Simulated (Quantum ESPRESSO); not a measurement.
# KNbO3 (P4mm) in Quantum ESPRESSO: a series of runs, part 2 of 4

Quantum ESPRESSO 7.5.

### Step 3. Phonons, AM05

pw.in

```
&CONTROL
  calculation = 'scf'
  prefix = 'pwscf'
  outdir = './tmp'
  pseudo_dir = './pseudo'
  tprnfor = .true.
  tstress = .true.
  disk_io = 'low'
/
&SYSTEM
  ibrav = 0
  nat = 5
  ntyp = 3
  ecutwfc = 67
  ecutrho = 269
  nbnd = 28
  input_dft = 'XC-000I-000I-120L-135L-000I-000I'
  occupations = 'smearing'
  smearing = 'fd'
  degauss = 0.00367493
/
&ELECTRONS
  conv_thr = 1d-09
  electron_maxstep = 120
  mixing_beta = 0.5
  startingwfc = 'atomic'
/
ATOMIC_SPECIES
Nb    92.9064 Nb.upf
K     39.0983 K.upf
O     15.9990 O.upf
CELL_PARAMETERS angstrom
   3.9960000000    0.0000000000    0.0000000000
   0.0000000000    3.9960000000    0.0000000000
   0.0000000000    0.0000000000    4.0630000000
ATOMIC_POSITIONS crystal
Nb     0.5000000000    0.5000000000    0.5000000000
K      0.0000000000    0.0000000000    0.0180000000
O      0.0000000000    0.5000000000    0.5400000000
O      0.5000000000    0.0000000000    0.5400000000
O      0.5000000000    0.5000000000    0.0440000000
K_POINTS automatic
1 1 1 1 1 1
```

scf2.in

```
&CONTROL
  calculation = 'scf'
  prefix = 'pwscf'
  outdir = './tmp'
  pseudo_dir = './pseudo'
  tprnfor = .true.
  tstress = .true.
  disk_io = 'low'
/
&SYSTEM
  ibrav = 0
  nat = 5
  ntyp = 3
  ecutwfc = 67
  ecutrho = 269
  nbnd = 28
  input_dft = 'XC-000I-000I-120L-135L-000I-000I'
  occupations = 'fixed'
/
&ELECTRONS
  conv_thr = 1d-13
  electron_maxstep = 120
  mixing_beta = 0.5
  startingwfc = 'file'
  startingpot = 'file'
/
ATOMIC_SPECIES
Nb    92.9064 Nb.upf
K     39.0983 K.upf
O     15.9990 O.upf
CELL_PARAMETERS angstrom
   3.9960000000    0.0000000000    0.0000000000
   0.0000000000    3.9960000000    0.0000000000
   0.0000000000    0.0000000000    4.0630000000
ATOMIC_POSITIONS crystal
Nb     0.5000000000    0.5000000000    0.5000000000
K      0.0000000000    0.0000000000    0.0180000000
O      0.0000000000    0.5000000000    0.5400000000
O      0.5000000000    0.0000000000    0.5400000000
O      0.5000000000    0.5000000000    0.0440000000
K_POINTS automatic
1 1 1 1 1 1
```

ph.in

```
phonons of KNbO3
&INPUTPH
  prefix = 'pwscf'
  outdir = './tmp'
  tr2_ph = 1d-16
  fildyn = 'dyn'
  niter_ph = 60
  alpha_mix(1) = 0.7
  epsil = .true.
/
0.0000000000 0.0000000000 0.0000000000
```

dynmat.in

```
&INPUT
  fildyn = 'dyn'
  asr = 'crystal'
  lperm = .true.
  filout = 'dynmat.disp'
  fileig = 'dynmat.eig'
/
```

dynmat_lo.in

```
&INPUT
  fildyn = 'dyn'
  asr = 'crystal'
  filout = 'dynmat_lo.disp'
  fileig = 'dynmat_lo.eig'
  q(1) = 0
  q(2) = 0
  q(3) = 1
/
```

relax_v0.99.in

```
&CONTROL
  calculation = 'relax'
  prefix = 'pwscf'
  outdir = './tmp'
  pseudo_dir = './pseudo'
  tprnfor = .true.
  tstress = .true.
  disk_io = 'low'
  nstep = 30
  forc_conv_thr = 0.0001
  etot_conv_thr = 1d-06
/
&SYSTEM
  ibrav = 0
  nat = 5
  ntyp = 3
  ecutwfc = 67
  ecutrho = 269
  nbnd = 28
  input_dft = 'XC-000I-000I-120L-135L-000I-000I'
  occupations = 'fixed'
/
&ELECTRONS
  conv_thr = 1d-13
  electron_maxstep = 120
  mixing_beta = 0.5
  startingwfc = 'atomic'
/
&IONS
  ion_dynamics = 'bfgs'
/
ATOMIC_SPECIES
Nb    92.9064 Nb.upf
K     39.0983 K.upf
O     15.9990 O.upf
CELL_PARAMETERS angstrom
   3.9826353517    0.0000000000    0.0000000000
   0.0000000000    3.9826353517    0.0000000000
   0.0000000000    0.0000000000    4.0494112697
ATOMIC_POSITIONS crystal
Nb     0.5000000000    0.5000000000    0.5000000000
K      0.0000000000    0.0000000000    0.0180000000
O      0.0000000000    0.5000000000    0.5400000000
O      0.5000000000    0.0000000000    0.5400000000
O      0.5000000000    0.5000000000    0.0440000000
K_POINTS automatic
1 1 1 1 1 1
```

ph_v0.99.in

```
phonons at 0.99 of the volume
&INPUTPH
  prefix = 'pwscf'
  outdir = './tmp'
  tr2_ph = 1d-16
  fildyn = 'dyn_v0.99'
  niter_ph = 60
  alpha_mix(1) = 0.7
/
0.0000000000 0.0000000000 0.0000000000
```

relax_v1.01.in

```
&CONTROL
  calculation = 'relax'
  prefix = 'pwscf'
  outdir = './tmp'
  pseudo_dir = './pseudo'
  tprnfor = .true.
  tstress = .true.
  disk_io = 'low'
  nstep = 30
  forc_conv_thr = 0.0001
  etot_conv_thr = 1d-06
/
&SYSTEM
  ibrav = 0
  nat = 5
  ntyp = 3
  ecutwfc = 67
  ecutrho = 269
  nbnd = 28
  input_dft = 'XC-000I-000I-120L-135L-000I-000I'
  occupations = 'fixed'
/
&ELECTRONS
  conv_thr = 1d-13
  electron_maxstep = 120
  mixing_beta = 0.5
  startingwfc = 'atomic'
/
&IONS
  ion_dynamics = 'bfgs'
/
ATOMIC_SPECIES
Nb    92.9064 Nb.upf
K     39.0983 K.upf
O     15.9990 O.upf
CELL_PARAMETERS angstrom
   4.0092758450    0.0000000000    0.0000000000
   0.0000000000    4.0092758450    0.0000000000
   0.0000000000    0.0000000000    4.0764984380
ATOMIC_POSITIONS crystal
Nb     0.5000000000    0.5000000000    0.5000000000
K      0.0000000000    0.0000000000    0.0180000000
O      0.0000000000    0.5000000000    0.5400000000
O      0.5000000000    0.0000000000    0.5400000000
O      0.5000000000    0.5000000000    0.0440000000
K_POINTS automatic
1 1 1 1 1 1
```

ph_v1.01.in

```
phonons at 1.01 of the volume
&INPUTPH
  prefix = 'pwscf'
  outdir = './tmp'
  tr2_ph = 1d-16
  fildyn = 'dyn_v1.01'
  niter_ph = 60
  alpha_mix(1) = 0.7
/
0.0000000000 0.0000000000 0.0000000000
```

Potentials or basis: PseudoDojo 0.4.1 SR PBE standard.

The run is started by

```sh
OMP_NUM_THREADS=1 pw.x -in pw.in > pw.out
OMP_NUM_THREADS=1 pw.x -in scf2.in > scf2.out
OMP_NUM_THREADS=1 ph.x -in ph.in > ph.out
OMP_NUM_THREADS=1 dynmat.x -in dynmat.in > dynmat.out
OMP_NUM_THREADS=1 dynmat.x -in dynmat_lo.in > dynmat_lo.out
OMP_NUM_THREADS=1 pw.x -in relax_v0.99.in > relax_v0.99.out
OMP_NUM_THREADS=1 ph.x -in ph_v0.99.in > ph_v0.99.out
OMP_NUM_THREADS=1 pw.x -in relax_v1.01.in > relax_v1.01.out
OMP_NUM_THREADS=1 ph.x -in ph_v1.01.in > ph_v1.01.out
```

pw.out:

```text
This program is part of the open-source Quantum ESPRESSO suite
     for quantum simulation of materials; please cite
         "P. Giannozzi et al., J. Phys.:Condens. Matter 21 395502 (2009);
         "P. Giannozzi et al., J. Phys.:Condens. Matter 29 465901 (2017);
         "P. Giannozzi et al., J. Chem. Phys. 152 154105 (2020);
     in publications or presentations arising from this work. More details at

     IMPORTANT: XC functional enforced from input :
     Exchange-correlation= XC-000I-000I-120L-135L-000I-000I
                           (   0   0 120 135   0   0   0)
     Any further DFT definition will be discarded
     Please, verify this is what you really want

     Message from routine setup:
     using ibrav=0 with symmetry is DISCOURAGED, use correct ibrav instead

     G-vector sticks info
     --------------------
     sticks:   dense  smooth     PW     G-vecs:    dense   smooth      PW
     Sum        1217    1209    357                32617    32465    5217

     Using Slab Decomposition

     bravais-lattice index     =            0
     lattice parameter (alat)  =       7.5513  a.u.
     unit-cell volume          =     437.8188 (a.u.)^3
     number of atoms/cell      =            5
     number of atomic types    =            3
     number of electrons       =        40.00
     number of Kohn-Sham states=           28
     kinetic-energy cutoff     =      67.0000  Ry
     charge density cutoff     =     269.0000  Ry
     scf convergence threshold =      1.0E-09
     mixing beta               =       0.5000
     number of iterations used =            8  plain     mixing
[... 82 lines left out ...]
      QE if you need to modify them or to check their
      default values.

     Check: negative core charge=   -0.000010

     Initial potential from superposition of free atoms

     starting charge      39.9784, renormalised to      40.0000
     Starting wfcs are   27 atomic +    1 random wfcs

     Self-consistent Calculation

     iteration #  1     ecut=    67.00 Ry     beta= 0.50
     Davidson diagonalization with overlap
     ethr =  1.00E-02,  avg # of iterations =  7.0

     total energy              =    -283.20282886 Ry
     estimated scf accuracy    <       1.77152557 Ry
[... 64 lines left out ...]
     iteration # 11     ecut=    67.00 Ry     beta= 0.50
     Davidson diagonalization with overlap
     ethr =  4.26E-10,  avg # of iterations =  3.0

     End of self-consistent calculation

          k =-0.5000-0.5000-0.4918 (  4064 PWs)   bands (ev):

   -45.3782 -21.8566 -21.7144 -21.7144 -19.2365  -7.2879  -7.0892  -7.0892
    -3.0678  -3.0678  -3.0432   3.4442   3.4649   4.0859   4.6839   4.6839
     4.6951   8.3805   8.3805   8.6079  14.2257  14.2257  14.2499  16.9159
    17.1441  17.1441  19.0365  19.5813

     the Fermi energy is    11.8364 ev

!    total energy              =    -283.84880250 Ry
     estimated scf accuracy    <          7.3E-10 Ry
     smearing contrib. (-TS)   =       0.00000000 Ry
     internal energy E=F+TS    =    -283.84880250 Ry

     The total energy is F=E-TS. E is the sum of the following terms:
     one-electron contribution =     -73.83136415 Ry
     hartree contribution      =      58.47723326 Ry
     xc contribution           =     -63.05577206 Ry
     ewald contribution        =    -205.43889954 Ry

     convergence has been achieved in  11 iterations

     Forces acting on atoms (cartesian axes, Ry/au):

     atom    1 type  1   force =     0.00000000    0.00000000    0.29107043
     atom    2 type  2   force =     0.00000000    0.00000000   -0.01341900
     atom    3 type  3   force =     0.00000000    0.00000000   -0.10053557
     atom    4 type  3   force =     0.00000000    0.00000000   -0.10053557
     atom    5 type  3   force =     0.00000000    0.00000000   -0.07658029

     Total force =     0.333139     Total SCF correction =     0.000038

     Computing stress (Cartesian axis) and pressure

          total   stress  (Ry/bohr**3)                   (kbar)     P=     -133.39
  -0.00093474   0.00000000   0.00000000         -137.50        0.00        0.00
   0.00000000  -0.00093474   0.00000000            0.00     -137.50        0.00
   0.00000000   0.00000000  -0.00085089            0.00        0.00     -125.17

=------------------------------------------------------------------------------=
   JOB DONE.
=------------------------------------------------------------------------------=
```

Wall time 4.6 min (1 thread of Arm Neoverse V1, shared host); peak memory 0.09 GiB.

The run converged, but some of its settings lie outside the range that counts as converged (typed here: ecut_scale = 0.8; startingwfc = atomic; k = 1 × 1 × 1), so its numbers aren't taken as properties of the crystal.

Results:

- Free energy: -3861.9597 eV
- Pressure: -13.3 GPa
- Largest force: 7.484 eV/Å
- Highest phonon frequency at Γ, LO-TO splitting left out: 684 cm⁻¹
- Most unstable mode: 23i cm⁻¹

Caveat: the k mesh is coarse (spacing up to 1.57 Å⁻¹), so the values aren't converged; the atoms weren't relaxed first, which shifts the frequencies; the potentials were made for another functional, which shifts forces and pressure; the cell is more than 3 GPa from zero pressure, which shifts response properties.

[end of part 2 of 4]
